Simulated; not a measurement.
Input and command of a calculation (plane waves; scalar-relativistic PAW potentials unless the input names others):

```yaml
crystal:
  lattice:
    - [2.9717059234, 0.0, 0.0]
    - [0.0, 2.9717059234, 0.0]
    - [0.0, 0.0, 2.9717059234]
  atoms:
    - { symbol: Al, position: [0.0, 0.0, 0.0] }
    - { symbol: Rh, position: [0.5, 0.5, 0.5] }
basis:
  ecutwfc: 420
kpoints:
  mp_grid: { grid: [14, 14, 14] }
hamiltonian:
  xc: pbesol
scf:
  occupations: { method: methfessel_paxton, width: 1.0 }
  max_iter: 100
output:
  forces: true
  eigenvalues: true
  stress: true
```

```bash
dft run input.yaml --threads 1 --pin off --max-ram 3072MiB --backend cpu --events-out ev --progress --plain --runs-dir out
```

Abridged log:
```
Basis set: ecut = 420 eV, 485 PW (Γ), exchange–correlation on 40×40×40 points (8 copies of the dense FFT grid, shifted against one another)
Bands: 15, of which v1, the nominal top of the filled ones, is band 10 counted from 1 (9 counted from 0)
Symmetry: 48 space group operations
k-points: 120 of 2744
SCF iter   1: F=—  HF=-6865.460604 eV  |F-HF|=—  |Δ(HF+E_count)|=         —  Δρ=7.52e-3  dr2=1.44e-2  ethr=1.77e-3  ⟨swp⟩=4.9  Hψ=8256  notcnv=0
SCF iter   2: F=—  HF=-6865.458849 eV  |F-HF|=—  |Δ(HF+E_count)|=   1.76e-3  S|Δr|=    0.00e0  Δρ=3.83e-3  dr2=4.04e-3  ethr=7.19e-5  ⟨swp⟩=1.0  Hψ=2760  notcnv=0
SCF iter   3: F=—  HF=-6865.458056 eV  |F-HF|=—  |Δ(HF+E_count)|=   7.93e-4  S|Δr|=    0.00e0  Δρ=3.00e-4  dr2=1.14e-5  ethr=2.02e-5  ⟨swp⟩=2.3  Hψ=2309  notcnv=0
SCF iter   4: F=—  HF=-6865.457945 eV  |F-HF|=—  |Δ(HF+E_count)|=   1.11e-4  S|Δr|=    0.00e0  Δρ=4.18e-5  dr2=2.00e-7  ethr=5.68e-8  ⟨swp⟩=2.6  Hψ=2982  notcnv=0
SCF iter   5: F=-6865.457945 eV  HF=-6865.457945 eV  |F-HF|=1.82e-10  |Δ(HF+E_count)|=  9.21e-10  S|Δr|=    0.00e0  Δρ=3.88e-6  dr2=6.65e-10  ethr=5.00e-10  ⟨swp⟩=5.1  Hψ=7484  notcnv=0
SCF 1 converged in 5 iterations: F = -6865.457945 eV  dr2 = 6.65e-10
SCF converged after 5 iterations
Stability not checked: this state was not tested for a lower state beside it, because cold or Methfessel-Paxton smearing, or corrected tetrahedra, fill the levels in a way that the test cannot read (fill_not_monotonic; see scf.lower_state_search)
Free energy (F): -6865.457945 eV
Harris-Foulkes:  -6865.457945 eV  (|F-HF|=1.82e-10)
Internal energy: -6865.510143 eV  (E = F + TS)
E sigma→0 (E₀):  -6865.470994 eV
Entropy (-TS):   0.052198 eV (26.099 meV/atom)
Fermi energy:    16.952168 eV
--- Forces (eV/Å), atoms counted from 1 ---
  atom   1  Al     0.00000000     0.00000000     0.00000000
  atom   2  Rh     0.00000000     0.00000000     0.00000000
--- Stress (GPa, compression-positive) ---
       -0.128836       0.000000       0.000000
        0.000000      -0.128836       0.000000
        0.000000       0.000000      -0.128836
  P = ⅓ Tr σ = -0.1288 GPa (-1.288 kbar)
```

One setting here is unusual or wrong in general: a smearing of electronvolts (scf.occupations: {"method": "gaussian", "width": 0.1} → {"method": "methfessel_paxton", "width": 1.0}). For this cell it did little harm to the result: the run converged in 5 SCF iterations with an energy at zero smearing 0.53 meV/atom above the reference's, pressure -0.13 GPa, largest force 0.000 eV/Å, no gap on the mesh. A reference run on usual settings, whose relaxation ended at this geometry, converged, and the end of its own relaxation has pressure 0.00 GPa, largest force 0.000 eV/Å, no gap on the mesh.

Timing: of two timed runs behind this (inputs of 2 atoms), the shorter took 3.2 s of wall time and the longer 8.3 s, on one thread (processor not recorded). For example: PBEsol cell relaxation, 8.3 s. The program was a development build.
